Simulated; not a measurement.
This script makes an all-electron equation of state of TaSe₂, space group R-3m with the program's Python interface.

Script `tase2_eos_lapw.py`:
```python
"""E(V) of TaSe2 on LAPW."""

import dft as az
from ase.eos import EquationOfState
from ase.units import GPa
import numpy as np

VECTORS = np.array([
    [1.7185, 0.992176, 6.403333],
    [-1.7185, 0.992176, 6.403333],
    [0.0, -1.984353, 6.403333],
])
SITES = [
    ("Ta", (0.0, 0.0, 0.0)),
    ("Se", (0.25, 0.25, 0.25)),
    ("Se", (0.75, 0.75, 0.75)),
]


def build(cell):
    crystal = az.Crystal(lattice=az.Lattice.of(cell))
    for symbol, position in SITES:
        crystal = crystal.atom(symbol, position)
    return crystal


def main() -> None:
    volumes, energies = [], []
    for scale in np.linspace(0.92, 1.08, 5):
        cell = VECTORS * scale ** (1 / 3)
        base = (
            build(cell).calculation()
            .occupations(az.OccupationsMethod.FERMI_DIRAC, width=0.1)
            .functional(az.Functional.PBESOL)
            .kpoints(8, 8, 8)
            .pseudopotentials("all_electron", lapw=True, basis_error=0.002)
        )
        report = base.run(threads=1, backend="cpu").report
        volumes.append(abs(np.linalg.det(cell)) / len(SITES))
        energies.append(report["free_energy_ev"] / len(SITES))
        print(f"{scale:.3f} {volumes[-1]:9.4f} A^3/atom {energies[-1]:16.5f} eV/atom  (estimated basis error {1000 * report['lapw_basis_errors']['total_ev_per_atom']:.2f} meV/atom)")
    v0, e0, bulk = EquationOfState(volumes, energies, eos="birchmurnaghan").fit()
    print(f"V0 = {v0:.4f} A^3/atom, B0 = {bulk / GPa:.1f} GPa")


if __name__ == "__main__":
    main()
```

Its results, one of them left out:

| V (Å³/atom) | F less the lowest row shown (meV/atom) |
| --- | --- |
| 20.089 | ? |
| 20.963 | 46.40 |
| 21.836 | 9.49 |
| 22.710 | 0.00 |
| 23.583 | 12.93 |

What is the missing energy at 20.089 Å³ an atom?

A third-order Birch-Murnaghan fit, E = E0 + (9 V0 B0 / 16) [(t - 1)³ B' + (t - 1)² (6 - 4t)] with t = (V0/V)^(2/3), through the 4 rows shown gives V0 = 22.614 Å³, B0 = 108.5 GPa, B' = 4.19 and E0 = -0.14 meV. At V = 20.089 Å³, t = 1.08212, and the fit extrapolates to 116.93 meV. The run gave 116.88 meV, a miss of 0.05 meV.

What to keep in mind:
- The run is spin-unpolarised.
- Shape and fractional positions are held along the curve, so the bulk modulus is an upper value where they are free to relax.
- For a metal this k-point mesh is coarse: on a finer one energies can move by several to tens of meV an atom and pressures by half a GPa or more, differences at one mesh by less.
- Of the deposited cell: the entry's cell lengths or inner coordinates differ somewhat from later room-temperature determinations.
- Spin-orbit coupling, which matters for elements this heavy, is left out.
- The structure is a deposited one; some such entries were measured under pressure or heat, so a shift against it needn't be the functional's error alone.
- Timing: 7.6 min on 1 thread of Intel(R) Xeon(R) Processor @ 2.50GHz (Skylake/Cascade Lake), on a shared host, peak memory 0.72 GiB.
